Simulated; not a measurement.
One structure, 4 elements: YN, YP, YAs, YSb

Plane-wave DFT with scalar-relativistic PAW potentials, cutoff 420 eV, Γ-centred meshes chosen by cell and gap, Gaussian smearing with energies taken to zero width. Every cell was relaxed (cell and atoms) in a run of its own, within the symmetry of its start. Functional: PBEsol.

All members share space group Fm-3m and the same sites; only the element on one set of sites changes (N, P, As, Sb). Members needn't be the stable form of their composition. Energies over the elements, where given, are against the elements' standard states in the same functional (H₂, N₂, O₂ and halogens uncorrected, Hg as a solid). The first member:

Space group Fm-3m (No. 225). a = 4.856 Å, b = 4.856 Å, c = 4.856 Å, α = 90.00°, β = 90.00°, γ = 90.00°
```tsv
atom	site	symmetry	x	y	z
Y	4a	m-3m	0.0000	0.0000	0.0000
N	4b	m-3m	0.5000	0.0000	0.0000
```

| compound | V (Å³/atom) | a (Å) | gap on mesh (eV) | energy over elements (eV/atom) |
| --- | --- | --- | --- | --- |
| YN | 14.32 | 4.856 | 0.08 | -1.848 |
| YP | 21.99 | 5.603 | 0.00 | -1.688 |
| YSb | 28.61 | 6.117 | 0.00 | -1.211 |

Predict the member with As.

V (Å³/atom) 23.74, a (Å) 5.748, gap on mesh (eV) 0.00, energy over elements (eV/atom) -1.594. Interpolating linearly in period between P and Sb would give 25.30 Å³/atom (6.6 % too large), with -1.450 eV/atom over the elements. Over the whole series the volume grows at each step down the group; none has a gap that these meshes resolve (gaps under about 0.1 eV aren't resolved; a zero can be real, or an error of the semilocal functional, which closes small gaps); binding against the elements weakens. Less electronegative, larger anions gain less from charge transfer and lattice energy, in line with the weaker binding.

Spin-orbit coupling is left out, which matters for the bands of heavy elements.

Timing: 9 timed runs behind this (inputs of 2 to 4 atoms) took 1.2 to 16 s of wall time each (median 5.8 s), on 1 to 4 threads of various AMD EPYC, Arm Neoverse and Intel Xeon processors (where recorded). Launch command of the longest: `dft run input.yaml --threads 1 --pin off --max-ram 2560MiB --backend cpu --events-out ev --progress --plain --runs-dir out`. Some hosts were shared, and the program was a development build.
